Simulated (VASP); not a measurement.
TaSe2:

```
Ta Se
1.0
     3.50985    0.00000    0.00000
    -1.75492    3.03962    0.00000
     0.00000    0.00000    6.59960
Ta Se
1 2
Direct
  0.00000 0.00000 0.00000
  0.33333 0.66667 0.24661
  0.66667 0.33333 0.75339
```

The cell is a database's computed one.

```yaml
Program: VASP 6.6.1
Task: relaxation of cell and atoms
Functional: optB88-vdW
Potentials_or_basis: VASP PAW PBE potentials, release 64 (Ta_pv, Se)
Cutoff: 600 eV
k_mesh: 9 × 9 × 4
Occupations: fermi-dirac, width 0.05 eV
Spin: no spin polarisation
```

At the start: pressure 1.5 GPa; volume 23.47 Å³/atom.

Where does the relaxation end?

Over 13 steps the energy falls by 10.6 meV/atom and the volume is 22.46 Å³/atom (-4.3 %); space group P-3m1 (No. 164, to 0.05 Å).

The path:
```csv
step,energy change (eV),largest force (eV/Å),pressure (GPa),volume (Å³)
1,0.0000,0.4998,1.52,70.41
2,0.0090,0.3086,-3.18,72.70
3,-0.0098,0.1484,-0.54,71.36
4,-0.0136,0.1220,-0.40,70.85
5,-0.0185,0.0469,0.07,69.36
6,-0.0220,0.0424,0.06,69.02
7,-0.0295,0.0281,0.16,67.99
8,-0.0258,0.0104,0.63,65.91
9,-0.0314,0.0338,0.36,67.28
10,-0.0315,0.0307,0.37,67.15
11,-0.0297,0.1492,-0.99,67.85
12,-0.0317,0.0177,0.01,67.34
13,-0.0318,0.0039,0.02,67.38
```

Final structure:
```yaml
crystal:
  lattice:
    - [3.50356, 0.00000, 0.00000]
    - [-1.75178, 3.03417, 0.00000]
    - [0.00000, 0.00000, 6.33864]
  atoms:
    - { symbol: Ta, position: [0.00000, 0.00000, 0.00000] }
    - { symbol: Se, position: [0.33333, 0.66667, 0.26212] }
    - { symbol: Se, position: [0.66667, 0.33333, 0.73788] }
```

Caveat: the PAW data sets were made with another functional, which shifts forces and pressure a little.

The optB88-vdW cell relaxation behind this (3 atoms in its input) needed 8.3 min (wall time) on one MPI rank of Intel Xeon 6975P-C (Granite Rapids). Command: `mpirun -np 1 vasp_std > vasp.out`. The host was shared, so the time is rough.
